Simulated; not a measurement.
**CaSi3Ir: what changed settings do**

The reference input for the program (plane-wave DFT with PAW):

```yaml
crystal:
  lattice:
    - [-2.0945033, 2.0945033, 4.94328244]
    - [2.0945033, -2.0945033, 4.94328244]
    - [2.0945033, 2.0945033, -4.94328244]
  atoms:
    - { symbol: Ca, position: [0.99997465, 0.99997465, 0.0] }
    - { symbol: Si, position: [0.40895194, 0.40895194, 0.0] }
    - { symbol: Si, position: [0.25904259, 0.75904259, 0.5] }
    - { symbol: Si, position: [0.75904259, 0.25904259, 0.5] }
    - { symbol: Ir, position: [0.64711824, 0.64711824, 0.0] }
basis:
  ecutwfc: 420
kpoints:
  mp_grid: { grid: [6, 6, 6] }
hamiltonian:
  xc: pbe
scf:
  occupations: { method: gaussian, width: 0.1 }
output:
  forces: true
  stress: true
  eigenvalues: true
```

Command:

```bash
dft run input.yaml --threads 1 --pin off --max-ram 1331MiB --backend cpu --events-out ev --progress --plain --runs-dir out
```

The run converges in 7 SCF iterations on 30 irreducible k-points: pressure 1.73 GPa, largest force 0.134 eV/Å, no gap.

Settings here are deliberately varied, not converged. Each trial's input is given as a difference from the reference's; energies are extrapolated to zero smearing where there is one, and pressure is positive in compression.

Trial 1:

```diff
 basis:
+  ecutrho_ratio: 4
```

The run converges in 7 SCF iterations on 30 irreducible k-points: the reference's energy to 0.01 meV per atom, pressure 1.73 GPa, largest force 0.134 eV/Å, no gap.

Trial 2:

```diff
 hamiltonian:
-  xc: pbe
+  xc: pbesol
 scf:
+  n_extra_bands: 2
```

The run converges in 7 SCF iterations on 30 irreducible k-points: pressure -1.75 GPa, largest force 0.190 eV/Å, no gap.

Trial 3 (strained):

```diff
 crystal:
   lattice:
-    - [-2.0945033, 2.0945033, 4.94328244]
-    - [2.0945033, -2.0945033, 4.94328244]
-    - [2.0945033, 2.0945033, -4.94328244]
+    - [-2.1105650081, 2.0676979549, 4.9333463358]
+    - [2.1002699751, -2.0805426643, 4.9344266516]
+    - [2.1227931887, 2.0927708449, -4.9387887289]
-basis:
-  ecutwfc: 420
+basis: {}
 kpoints:
-  mp_grid: { grid: [6, 6, 6] }
+  mp_grid: { grid: [1, 1, 1] }
 hamiltonian:
-  xc: pbe
+  xc: revpbe
 scf:
-  occupations: { method: gaussian, width: 0.1 }
+  occupations: { method: tetrahedron }
+  lower_state_search: "off"
```

The run converges in 40 SCF iterations on 1 irreducible k-point: pressure 9.89 GPa, largest force 3.391 eV/Å, no gap. It warns that the tetrahedra were set aside for another filling of the bands. Forces of revPBE on these PAW sets can be off by 10 %.

Wall time of the runs with 5 atoms in the input: revPBE single point, 5.1 s; PBEsol single point, 12 s; PBE single point (2 runs), 12 to 14 s each. They ran on one thread (processor not recorded). This isn't a like-for-like benchmark. The program was a development build.
